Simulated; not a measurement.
# How much do the gradients of Ca2AlH10BrO8 depend on the method?

Cell: a Materials Project structure (computed, not necessarily an observed phase), atoms as given.

```cif
data_Ca2AlH10BrO8
_symmetry_space_group_name_H-M 'P-1'
_symmetry_Int_Tables_number 2
_cell_length_a 5.7763
_cell_length_b 5.8218
_cell_length_c 9.1147
_cell_angle_alpha 89.831
_cell_angle_beta 71.792
_cell_angle_gamma 60.328
loop_
_atom_site_label
_atom_site_type_symbol
_atom_site_symmetry_multiplicity
_atom_site_Wyckoff_symbol
_atom_site_fract_x
_atom_site_fract_y
_atom_site_fract_z
Ca Ca 2 i 0.6179 0.6912 0.0741
Al Al 1 a 0.0000 0.0000 0.0000
H4 H 2 i 0.5165 0.2140 0.2181
H5 H 2 i 0.0474 0.7339 0.2191
H6 H 2 i 0.0016 0.2651 0.2181
H10 H 2 i 0.2756 0.7397 0.4243
H11 H 2 i 0.5593 0.7142 0.4249
Br Br 1 g 0.0000 0.5000 0.5000
O15 O 2 i 0.6160 0.0930 0.1174
O16 O 2 i 0.1730 0.7333 0.1187
O17 O 2 i 0.9780 0.2898 0.1171
O21 O 2 i 0.4249 0.7782 0.3688
```

One atom of each set is listed.

First run. Level of theory: DFT, PBE, plane waves and PAW, scalar-relativistic, 420 eV cutoff, Γ-centred 5×4×3 k-points, Fermi–Dirac smearing 0.02 eV.

```tsv
site	V_zz (10²¹ V/m²)	η
Ca	1.11	0.04
Al	0.29	0.30
H4	4.28	0.02
H5	4.23	0.02
H6	4.23	0.02
H10	3.69	0.13
H11	3.76	0.13
Br	-9.28	0.81
O15	12.51	0.29
O16	12.59	0.30
O17	12.52	0.32
O21	-15.42	0.75
```

Second run. The same atoms and settings, except that the functional is r2SCAN and the cutoff is 500 eV.

Problem. Given the first result, estimate the second.

Solution. 

```csv
site,V_zz,η,change of V_zz
Ca,1.10,0.04,-0.01
Al,0.32,0.26,+0.03
H4,4.21,0.02,-0.07
H5,4.15,0.02,-0.08
H6,4.15,0.03,-0.08
H10,3.60,0.14,-0.09
H11,3.67,0.14,-0.09
Br,-8.48,0.81,+0.80
O15,12.97,0.28,+0.46
O16,13.05,0.30,+0.46
O17,12.98,0.32,+0.46
O21,-15.83,0.74,-0.41
```

The largest change of V_zz is on Br, from -9.28 to -8.48. In per cent, |V_zz| changes by 0 on Ca, -2 on H, -9 on Br, +3 to +4 on O (all sites that start above 0.5).

The lattice is static: at room temperature water may turn and average the couplings of its hydrogen.
For the second run: The largest force is 0.6 eV/Å, so the atoms aren't at the calculated equilibrium and relaxing them would move these values. With these PAW files V_zz is typically within 2 to 3 % of all-electron values, but misses above 10 % occur on Al.

Time and hardware: of two timed runs behind this (inputs of 22 atoms), the shorter took 22 s of wall time and the longer 41 s, on one thread of Intel Xeon 6975P-C (Granite Rapids). Launch command: `dft run input.yaml --threads 1 --pin off --max-ram 2560MiB --backend cpu --events-out ev --progress --plain --runs-dir out`. The hosts were shared, and the program was a development build.
